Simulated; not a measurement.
## Bands of Ga2Au

```xyz
3
Lattice="0.0000 3.0315 3.0315 3.0315 0.0000 3.0315 3.0315 3.0315 0.0000" Properties=species:S:1:pos:R:3 pbc="T T T"
Ga    1.5157    1.5157    1.5157
Ga    4.5473    4.5473    4.5473
Au    0.0000    0.0000    0.0000
```

Atoms are numbered in the order listed.

Conventional cell: a = 6.063 Å, b = 6.063 Å, c = 6.063 Å, α = 90.00°, β = 90.00°, γ = 90.00°. Ga (atom 1) has 4 Au at 2.63 Å as nearest neighbours. Au (atom 3) has 8 Ga at 2.63 Å as nearest neighbours.

The cell comes from COD entry 9009000, which wasn't checked; take it as a given geometry.

Spin–orbit coupling is left out, though it moves levels of the heavy atoms by tenths of an eV or more.

The calculation used DFT, PBE, all-electron LAPW, scalar-relativistic.

Numerical set-up: a Γ-centred 10×10×10 k mesh, Fermi–Dirac smearing of 0.05 eV, basis error target 1 meV/atom, no spin polarisation.

Points in fractions of the reciprocal vectors of this cell: Γ (0, 0, 0), X (0.5, 0, 0.5), U (0.625, 0.25, 0.625), K (0.375, 0.375, 0.75), L (0.5, 0.5, 0.5), W (0.5, 0.25, 0.75). The path joins them by straight lines in the order Γ–X–U–K–Γ–L–W–X; legs that retrace an earlier one aren't tabulated. Energies are in eV from the Fermi level.

(1) List the levels at W between -8 and 5.5 eV.

(2) List the levels at L between -8 and 5.5 eV.

(3) List the levels at X between -8 and 5.5 eV.

(4) What is the band gap?

Results:

(1) -7.29 (×2), -5.93, -5.90, -5.28, -4.74, -4.15 (×2), -2.08, 3.78 (×2).

(2) -7.17, -5.90 (×2), -5.06 (×2), -4.92, 0.76 (×2), 2.30, 2.62, 4.09 (×2).

(3) -7.35, -7.10, -6.79, -5.29 (×2), -5.00, -4.42, -2.08 (×2), -0.07, 3.06.

(4) none: with an odd electron count and no spin polarisation the bands can't all be full, a metal in this set-up (spin order or a larger cell could open a gap).

Timing: the run behind this (3 atoms in its input) took 60 s of wall time on one thread (processor not recorded). The program was a development build.
